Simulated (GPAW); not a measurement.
Runs of GPAW 26.7.0 on GaP. It takes space group F-43m (No. 216, cubic). The conventional cell has a = 5.451 Å, b = 5.451 Å, c = 5.451 Å, α = 90.00°, β = 90.00°, γ = 90.00°. Ga (site symmetry -43m) has 4 P at 2.36 Å as nearest neighbours. P (site symmetry -43m) has 4 Ga at 2.36 Å as nearest neighbours. 

| task | level | potentials or basis | cell | k mesh | cutoff (eV) | maxiter | optimizer | fmax | max steps | target pressure | mesh quality | gap on the mesh (eV) | V0 of scaled cells (Å³/atom) | B0 (GPa) |
| --- | --- | --- | --- | --- | --- | --- | --- | --- | --- | --- | --- | --- | --- | --- |
| relaxation of cell and atoms | PBEsol | PAW data sets generated in the run's folder for this functional, pw | relaxed to 20 GPa | 8 × 8 × 8 | 600 | 150 | BFGS | 0.02 eV/Å | 60 | 20 GPa | not flagged | 1.19 | - | - |
| equation of state | revPBE+D4 | the program's PAW data sets (release 1.2.1) made for this functional, pw | as given | 8 × 8 × 8 | 600 | 150 | - | - | - | - | not flagged | - | 20.23 | (b) |
| single point | PBE0-1/3 | GPAW PAW data sets (gpaw-data 1.2.1), pw | as given | 4 × 4 × 4 | 450 | 60 | - | - | - | - | coarse | 3.49 | - | - |
| equation of state | PBEint | PAW data sets generated in the run's folder for this functional, pw | as given | 8 × 8 × 8 | 600 | 150 | - | - | - | - | not flagged | - | (a) | 85 |

Alike in all rows: no spin polarisation; smearing fermi-dirac 0.05 eV.

Question: Fill in the values left out.

Answer: (a) 20.83; (b) 91.

Caveats: some runs use coarse meshes; the data sets keep Ga 3d, Li 1s and Be 1s frozen, and some such compounds lay over 1.5 % in volume off other programs (some runs); the real-space grid changes only in steps as the cell moves (some runs); exact exchange converges slowly with the k mesh, and this mesh is small (some runs); the PAW data sets were made with another functional, which shifts forces and pressure a little (some runs).

A k mesh can miss the band edges, and the runs leave out spin-orbit coupling on Ga.

Runs at the PBE level aren't shown here.

Wall-clock times with 2 atoms in the input: PBEsol cell relaxation, 47 s; revPBE+D4 equation of state, 49 s; PBEint equation of state, 51 s; PBE0-1/3 single point, 5.7 min. They ran on one thread of Arm Neoverse V1 or Intel Xeon Platinum 8488C (Sapphire Rapids). This isn't a like-for-like benchmark. The hosts were shared with other jobs, which can slow a run.
